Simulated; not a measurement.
## TiPd: single point with PBEsol

Crystal: TiPd.

```
CELL_PARAMETERS angstrom
3.18000 0.00000 0.00000
0.00000 3.18000 0.00000
0.00000 0.00000 3.18000
ATOMIC_POSITIONS crystal
Pd 0.98753 0.00347 0.00229
Ti 0.51128 0.49984 0.50092
```

The cell isn't the ideal one: atoms moved at random, drawn with an rms of 0.05 Å.

```json
{"Program": "unnamed code", "Task": "single point", "Functional": "PBEsol", "Potentials or basis": "all-electron LAPW, scalar-relativistic", "Cutoff": "263 eV (chosen from the basis error)", "Basis error allowed": "0.001 eV/atom", "k mesh": "8 × 8 × 8", "Occupations": "fermi-dirac, width 0.05 eV", "Spin": "no spin polarisation"}
```

The pressure is -6.6 GPa. The largest force is 0.210 eV/Å and the band gap on the k mesh is none (metal or under the smearing width).

Forces in eV/Å, atoms in the order of the input:
```
Pd   0.207 -0.032 -0.012
Ti  -0.207  0.032  0.012
```

Stress tensor (GPa, compression positive):
```
-6.72 -0.03 -0.01
-0.03 -6.58  0.00
-0.01  0.00 -6.58
```

Levels at points of the mesh, in eV from the Fermi level:
```
              k point  band 17  band 18  band 19  band 20  band 21  band 22  band 23  band 24
   (0.00, 0.00, 0.00)    -2.98    -2.96    -2.96     0.45     0.49     2.14     2.14     2.16
  (0.00, 0.00, -0.50)    -3.29    -3.28    -2.59    -0.79    -0.54     0.42     0.42     1.57
  (0.00, -0.50, 0.00)    -3.29    -3.28    -2.59    -0.79    -0.54     0.42     0.42     1.57
 (0.00, -0.50, -0.50)    -3.89    -1.89    -0.71     0.48     0.49     0.89     2.17     2.17
  (-0.50, 0.00, 0.00)    -3.27    -3.27    -2.60    -0.80    -0.54     0.40     0.40     1.57
 (-0.50, 0.00, -0.50)    -3.90    -1.89    -0.70     0.44     0.50     0.96     2.19     2.19
 (-0.50, -0.50, 0.00)    -3.90    -1.89    -0.70     0.44     0.50     0.96     2.19     2.19
(-0.50, -0.50, -0.50)    -1.85    -1.84    -1.65    -1.65    -1.65     2.35     2.35     6.70
```

Wall time 3.5 min on 1 thread of Arm Neoverse N1, with other jobs on the host, peak memory 0.68 GiB.
